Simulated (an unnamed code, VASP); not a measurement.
# Cross-check of Si54BC54 (start site: B_i (void)) between VASP and the unnamed code

Wanted: the spread between two codes on one cell, functional and k mesh. Of the first pair: The structure shown is the start of the unnamed-code relaxation below; VASP solves that cell, so the two are compared at the walk's first step.

Program: the unnamed code. Level of theory: plane waves, with VASP 6.6.1 beside it; r2SCAN. Results are calculated unless marked as measured.

**1. Starting point**

The cell holds 109 atoms: 54 Si, 54 C and 1 B. Its edges and angles: a = 9.236 Å, b = 9.236 Å, c = 15.108 Å, α = 90.0°, β = 90.0°, γ = 120.0°. It derives from SiC (SiC (P6_3mc)). Nearest the centre at fractional (0.111, 0.222, 0.437): B109 at 0.05 Å, Si11 at 1.97 Å, C62 at 1.98 Å, Si5 at 1.99 Å, C56 at 1.99 Å, C80 at 1.99 Å, Si29 at 2.06 Å, C59 at 2.34 Å. The cell carries charge +2.

**2. The unnamed code: relaxation, r2SCAN**

The unnamed code runs on its PAW soft_1 files.

The two programs are compared at the cell with which this relaxation starts, whose forces are those of its first step.

File input.yaml:

```yaml
crystal:
  lattice:
    - [9.23599493, 0.0, 0.0]
    - [-4.61799746, 7.99860624, 0.0]
    - [0.0, 0.0, 15.1078644]
  atoms:
    - { symbol: Si, position: [0.11111111, 0.22222222, 0.8329854] }
    - { symbol: Si, position: [0.22222222, 0.11111111, 0.3329854] }
    - { symbol: Si, position: [0.22222222, 0.11111111, 0.66650102] }
    - { symbol: Si, position: [0.11111111, 0.22222222, 0.16650102] }
    - { symbol: Si, position: [0.0, 0.0, 0.49972248] }
[... 2 atom lines left out ...]
    - { symbol: C, position: [0.0, 0.0, 0.37436694] }
    - { symbol: C, position: [0.11111111, 0.22222222, 0.70799668] }
[... 1 atom line left out ...]
    - { symbol: C, position: [0.22222222, 0.11111111, 0.54152848] }
[... 2 atom lines left out ...]
    - { symbol: Si, position: [0.22222222, 0.44444444, 0.3329854] }
[... 2 atom lines left out ...]
    - { symbol: Si, position: [0.0, 0.33333333, 0.49972248] }
[... 2 atom lines left out ...]
    - { symbol: C, position: [0.0, 0.33333333, 0.37436694] }
[... 2 atom lines left out ...]
    - { symbol: C, position: [0.22222222, 0.44444444, 0.54152848] }
[... 2 atom lines left out ...]
    - { symbol: Si, position: [0.22222222, 0.77777778, 0.3329854] }
[... 2 atom lines left out ...]
    - { symbol: Si, position: [0.0, 0.66666667, 0.49972248] }
[... 2 atom lines left out ...]
    - { symbol: C, position: [0.0, 0.66666667, 0.37436694] }
[... 2 atom lines left out ...]
    - { symbol: C, position: [0.22222222, 0.77777778, 0.54152848] }
[... 2 atom lines left out ...]
    - { symbol: Si, position: [0.55555556, 0.11111111, 0.3329854] }
    - { symbol: Si, position: [0.55555556, 0.11111111, 0.66650102] }
[... 1 atom line left out ...]
    - { symbol: Si, position: [0.33333333, 0.0, 0.49972248] }
[... 2 atom lines left out ...]
    - { symbol: C, position: [0.33333333, 0.0, 0.37436694] }
[... 2 atom lines left out ...]
    - { symbol: C, position: [0.55555556, 0.11111111, 0.54152848] }
[... 2 atom lines left out ...]
    - { symbol: Si, position: [0.55555556, 0.44444444, 0.3329854] }
[... 2 atom lines left out ...]
    - { symbol: Si, position: [0.33333333, 0.33333333, 0.49972248] }
[... 2 atom lines left out ...]
    - { symbol: C, position: [0.33333333, 0.33333333, 0.37436694] }
    - { symbol: C, position: [0.44444444, 0.55555556, 0.70799668] }
    - { symbol: C, position: [0.55555556, 0.44444444, 0.20799668] }
    - { symbol: C, position: [0.55555556, 0.44444444, 0.54152848] }
[... 2 atom lines left out ...]
    - { symbol: Si, position: [0.55555556, 0.77777778, 0.3329854] }
[... 1 atom line left out ...]
    - { symbol: Si, position: [0.44444444, 0.88888889, 0.16650102] }
    - { symbol: Si, position: [0.33333333, 0.66666667, 0.49972248] }
[... 2 atom lines left out ...]
    - { symbol: C, position: [0.33333333, 0.66666667, 0.37436694] }
[... 2 atom lines left out ...]
    - { symbol: C, position: [0.55555556, 0.77777778, 0.54152848] }
[... 2 atom lines left out ...]
    - { symbol: Si, position: [0.88888889, 0.11111111, 0.3329854] }
[... 2 atom lines left out ...]
    - { symbol: Si, position: [0.66666667, 0.0, 0.49972248] }
[... 2 atom lines left out ...]
    - { symbol: C, position: [0.66666667, 0.0, 0.37436694] }
[... 2 atom lines left out ...]
    - { symbol: C, position: [0.88888889, 0.11111111, 0.54152848] }
[... 2 atom lines left out ...]
    - { symbol: Si, position: [0.88888889, 0.44444444, 0.3329854] }
[... 2 atom lines left out ...]
    - { symbol: Si, position: [0.66666667, 0.33333333, 0.49972248] }
[... 2 atom lines left out ...]
    - { symbol: C, position: [0.66666667, 0.33333333, 0.37436694] }
[... 1 atom line left out ...]
    - { symbol: C, position: [0.88888889, 0.44444444, 0.20799668] }
    - { symbol: C, position: [0.88888889, 0.44444444, 0.54152848] }
[... 2 atom lines left out ...]
    - { symbol: Si, position: [0.88888889, 0.77777778, 0.3329854] }
[... 2 atom lines left out ...]
    - { symbol: Si, position: [0.66666667, 0.66666667, 0.49972248] }
[... 2 atom lines left out ...]
    - { symbol: C, position: [0.66666667, 0.66666667, 0.37436694] }
[... 2 atom lines left out ...]
    - { symbol: C, position: [0.88888889, 0.77777778, 0.54152848] }
[... 1 atom line left out ...]
    - { symbol: B, position: [0.111111, 0.222222, 0.437048] }
  host:
    repeats: [3, 3, 1]
    atoms:
      - { symbol: Si, position: [0.33333333, 0.66666667, 0.8329854] }
      - { symbol: Si, position: [0.66666667, 0.33333333, 0.3329854] }
      # ... 10 more atoms of the perfect host
total_charge: 2
basis:
  ecutwfc: 500
  xc_grid: 2
hamiltonian:
  xc: r2scan
  pseudopotentials: { kind: paw, paw: { folder: soft_1 } }
kpoints:
  mp_grid: { grid: [1, 1, 1], shift: [0.25, 0.25, 0.25] }
magnetization:
  spin_polarized: true
  initial_magnetization: 1
  spin_locking: { lock_magnetization: hard }
scf:
  occupations: { method: fixed }
  max_iter: 80
output:
  forces: true
  charged_corrections:
    epsilon: [7.09, 7.09, 7.35]
    static_epsilon: [10.43, 10.43, 10.95]
    defect_position: [0.111111, 0.222222, 0.437048]
relax:
  f_tol: 0.02
  max_steps: 80
  random_displacement: { amplitude: 0.05, seed: 583 }
checkpoint:
  write: "../qp2_M1.relax.run"
  compress: false
  write_wavefunctions: true
  write_every: 100000
```

Launch:

```bash
$ dft run input.yaml --threads 4 --pin off --max-ram 15073MiB --backend cpu --events-out ev --progress --plain --runs-dir out
```

Numbers of over 12 decimals in the logs are rounded to 6 here.

The log of the run:

```text
Warning: This run holds its total moment fixed (magnetization.spin_locking.lock_magnetization: hard) and mixes its density by anderson or broyden (scf.mixing.algorithm, typed or taken by auto). Slabs with a fixed moment have converged under broyden above another state at the same moment, at the default mixing steps and at smaller ones, and under scf.lower_state_search: standard, light or off a state that such a mixer [...]
Engine: dft, aarch64-unknown-linux-gnu
Pseudopotentials: kind: paw
Pseudopotential: Si, paw, valence charge 4, recommended cutoff 500 eV (meta_gga), soft_1/Si.paw
Pseudopotential: C, paw, valence charge 4, recommended cutoff 500 eV (meta_gga), soft_1/C.paw
Pseudopotential: B, paw, valence charge 3, recommended cutoff 500 eV (meta_gga), soft_1/B.paw
Functional definition: r2SCAN
  parameter k0 = 0.174
  parameter k1 = 0.065
  parameter a1 = 4.9479
  exchange = r2scan_x(k0 = k0, k1 = k1, a1 = a1)
  correlation = r2scan_c
Crystal: 109 atoms, lattice volume = 1116.095 Å³
Basis set: ecut = 500 eV, 28399 PW (Γ), exchange–correlation on 144×144×240 points (8 copies of the dense FFT grid, shifted against one another)
Bands: 326, of which v1, the nominal top of the filled ones, is band 217 counted from 1 (216 counted from 0)
Symmetry: 1 space group operations
k-points: 1
Non-local potential: Si, projectors of the file, l = 0: 2, l = 1: 2, l = 2: 1
Non-local potential: C, projectors of the file, l = 0: 2, l = 1: 2, l = 2: 1
Non-local potential: B, projectors of the file, l = 0: 2, l = 1: 2, l = 2: 1
PAW form: soft (Blöchl's): semilocal exchange-correlation on the pseudo side does not see the compensation charge
PAW frozen core: Si, regenerated for the run's functional (the file was generated under x = pbe(κ = 0.804, μ = 0.219515), c = pbe(β = 0.066725))
PAW frozen core: C, regenerated for the run's functional (the file was generated under x = pbe(κ = 0.804, μ = 0.219515), c = pbe(β = 0.066725))
PAW frozen core: B, regenerated for the run's functional (the file was generated under x = pbe(κ = 0.804, μ = 0.219515), c = pbe(β = 0.066725))
PAW one-centre angular grid: Si, 302 points (default); XC on 160 Gauss nodes
PAW one-centre angular grid: C, 302 points (default); XC on 219 of its mesh's 2255 points in the sphere
PAW one-centre angular grid: B, 302 points (default); XC on 223 of its mesh's 2233 points in the sphere
Initial density: superposition of atomic densities (chi_scale 0.1, normalization cell)
Starting moments: Σ|m| = 1 μB on 109 of 109 sites
Initial wavefunctions: pseudopotential atomic-orbital guess
Functional: x = r2scan, c = r2scan; τ floored in thin density (d = 2e-4 eV/Å³)
SCF iter   1: F=—  HF=-48377.399162 eV  |F-HF|=—  |Δ(HF+E_count)|=         —  Δρ=7.28e-2 (↑7.28e-2 ↓7.27e-2)  dr2=2.96e2  dr2_τ=7.48e0  dr2_m=9.13e-2  M=1.000 μB ∫|m|=1.014 μB  β_m=1.20  ethr=3.10e-3  ⟨swp⟩=5.0  Hψ=2234  notcnv=0  defer=214
preconditioner: auto → Resta (q_TF=auto, 2.330 Å⁻¹)  ε∞=3.8  [insulator: Δε(μ)=1.552 eV  Ē_g=13.704 eV  n_scr=244 (ndim 8)  ℏωp=23.1 eV  f_vac=0.000  ε∞_Penn≈3.8]
spin=Collinear: Resta preconditioning applied to the charge; magnetization (m = ρ↑ − ρ↓) channel mixes plain (no charge-response kernel on spin).
SCF iter   2: F=—  HF=-48318.918785 eV  |F-HF|=—  |Δ(HF+E_count)|=    5.85e1  Δρ=4.21e-2 (↑4.21e-2 ↓4.21e-2)  dr2=9.59e1  dr2_τ=4.05e-1  dr2_m=2.15e-3  M=1.000 μB ∫|m|=1.139 μB  β_m=1.20  ethr=3.10e-3  ⟨swp⟩=3.0  Hψ=1123  notcnv=0  defer=214  κ⁻¹=1.0e0(r=1)
SCF iter   3: F=—  HF=-48300.985200 eV  |F-HF|=—  |Δ(HF+E_count)|=    1.79e1  Δρ=1.59e-2 (↑1.58e-2 ↓1.59e-2)  dr2=8.04e0  dr2_τ=3.54e-2  dr2_m=2.62e-3  M=1.000 μB ∫|m|=1.223 μB  β_m=1.20  ethr=3.10e-3  ⟨swp⟩=3.0  Hψ=1014  notcnv=0  defer=214  κ⁻¹=6.0e-2(r=2)
SCF iter   4: F=—  HF=-48301.721336 eV  |F-HF|=—  |Δ(HF+E_count)|=   7.36e-1  Δρ=1.05e-2 (↑1.05e-2 ↓1.05e-2)  dr2=2.92e0  dr2_τ=1.51e-2  dr2_m=4.21e-4  M=1.000 μB ∫|m|=1.193 μB  β_m=1.20  ethr=1.86e-3  ⟨swp⟩=3.0  Hψ=942  notcnv=0  defer=215  κ⁻¹=4.0e-3(r=3)
SCF iter   5: F=—  HF=-48302.204493 eV  |F-HF|=—  |Δ(HF+E_count)|=   4.83e-1  Δρ=1.59e-3 (↑1.41e-3 ↓1.59e-3)  dr2=1.29e-1  dr2_τ=8.79e-4  dr2_m=1.32e-3  M=1.000 μB ∫|m|=1.168 μB  β_m=1.20  ethr=6.75e-4  ⟨swp⟩=3.5  Hψ=838  notcnv=0  defer=215  κ⁻¹=9.6e-5(r=4)
[...]
- { symbol: Si, position: [0.111059, 0.222496, 0.165088] }
    - { symbol: Si, position: [0.000473446, 0.00233303, 0.505256] }
    - { symbol: Si, position: [0.000342008, -0.000252201, 0.999371] }
    - { symbol: C, position: [0.000670799, -0.000406374, 0.874889] }
    - { symbol: C, position: [0.00637841, 0.014342, 0.376263] }
    - { symbol: C, position: [0.111362, 0.222217, 0.708961] }
    - { symbol: C, position: [0.222428, 0.111065, 0.206228] }
    - { symbol: C, position: [0.223059, 0.110683, 0.543783] }
    - { symbol: C, position: [0.111322, 0.222285, 0.041742] }
    - { symbol: Si, position: [0.111412, 0.555419, 0.833829] }
    - { symbol: Si, position: [0.230576, 0.462010, 0.326686] }
    - { symbol: Si, position: [0.222702, 0.445474, 0.669189] }
    - { symbol: Si, position: [0.110920, 0.557248, 0.164621] }
    - { symbol: Si, position: [0.000459603, 0.333205, 0.505327] }
    - { symbol: Si, position: [0.000306687, 0.333269, 0.999360] }
    - { symbol: C, position: [0.000647223, 0.332915, 0.874877] }
    - { symbol: C, position: [0.00610966, 0.327531, 0.376502] }
    - { symbol: C, position: [0.111136, 0.555772, 0.708984] }
    - { symbol: C, position: [0.222646, 0.446079, 0.206123] }
    - { symbol: C, position: [0.223081, 0.447080, 0.543884] }
    - { symbol: C, position: [0.111201, 0.555740, 0.041352] }
    - { symbol: Si, position: [0.111445, 0.888475, 0.833835] }
    - { symbol: Si, position: [0.221911, 0.778710, 0.332415] }
    - { symbol: Si, position: [0.222311, 0.77800196989, 0.667993] }
    - { symbol: Si, position: [0.110855, 0.887553, 0.164688] }
    - { symbol: Si, position: [8.386536646043385e-5, 0.667517, 0.501655] }
    - { symbol: Si, position: [7.029381325052153e-5, 0.666389, 0.999369] }
    - { symbol: C, position: [0.000312814, 0.666084, 0.874933] }
    - { symbol: C, position: [0.000309722, 0.667982, 0.375284] }
    - { symbol: C, position: [0.111195, 0.888491, 0.709013] }
    - { symbol: C, position: [0.222107, 0.778294, 0.208271] }
    - { symbol: C, position: [0.222127, 0.778338, 0.542239] }
    - { symbol: C, position: [0.111218, 0.888689, 0.041396] }
    - { symbol: Si, position: [0.445073, 0.222108, 0.833837] }
    - { symbol: Si, position: [0.554863, 0.111662, 0.332415] }
    - { symbol: Si, position: [0.555613, 0.111291, 0.667991] }
    - { symbol: Si, position: [0.445941, 0.222655, 0.164685] }
    - { symbol: Si, position: [0.333335, 0.000372584, 0.502058] }
    - { symbol: Si, position: [0.333867, -0.000281376, 0.999348] }
    - { symbol: C, position: [0.334018, -0.000450647, 0.874805] }
    - { symbol: C, position: [0.334060, -0.000454964, 0.375648] }
    - { symbol: C, position: [0.445106, 0.222385, 0.709004] }
    - { symbol: C, position: [0.555214, 0.111416, 0.208274] }
    - { symbol: C, position: [0.555393, 0.111576, 0.542238] }
    - { symbol: C, position: [0.444911, 0.222398, 0.041389] }
    - { symbol: Si, position: [0.445082, 0.555402, 0.833832] }
    - { symbol: Si, position: [0.556837, 0.445955, 0.331967] }
    - { symbol: Si, position: [0.555682, 0.444581, 0.668199] }
[...]
- { symbol: Si, position: [0.666161, 0.333598, 0.501651] }
    - { symbol: Si, position: [0.667156, 0.333490, 0.999366] }
[...]
- { symbol: C, position: [0.888626, 0.445059, 0.542168] }
    - { symbol: C, position: [0.777945, 0.555604, 0.042455] }
    - { symbol: Si, position: [0.778146, 0.888481, 0.833831] }
    - { symbol: Si, position: [0.887632, 0.776736, 0.331973] }
    - { symbol: Si, position: [0.889011, 0.777915, 0.668205] }
    - { symbol: Si, position: [0.776380, 0.887503, 0.164612] }
    - { symbol: Si, position: [0.666193, 0.667488, 0.501683] }
    - { symbol: Si, position: [0.667201, 0.666379, 0.999344] }
    - { symbol: C, position: [0.667470, 0.666118, 0.874918] }
    - { symbol: C, position: [0.665527, 0.668085, 0.375348] }
    - { symbol: C, position: [0.777848, 0.888457, 0.709003] }
    - { symbol: C, position: [0.889418, 0.779558, 0.208593] }
    - { symbol: C, position: [0.888901, 0.778245, 0.542258] }
    - { symbol: C, position: [0.777875, 0.888654, 0.041355] }
    - { symbol: B, position: [0.110075, 0.223474, 0.392231] }
```

It took 9 min on 4 threads of Arm Neoverse V2, shared host; peak memory 5.3 GiB.

[end of part 1 of 2]

[Lines on the potential files, build, host, timing and source positions are cut from VASP's logs without a mark.]

[Logs are printed without paths, hosts, clocks, repeated set-up lines and the standing remarks that a program may print on its own settings, such as how far it seeks lower states.]

[Hosts, paths, dates, database ids (printed as entryN), source tags and the programs' standing remarks are cut or masked in the printed files.]

[VASP runs that did not converge can be left out without a line of their own.]
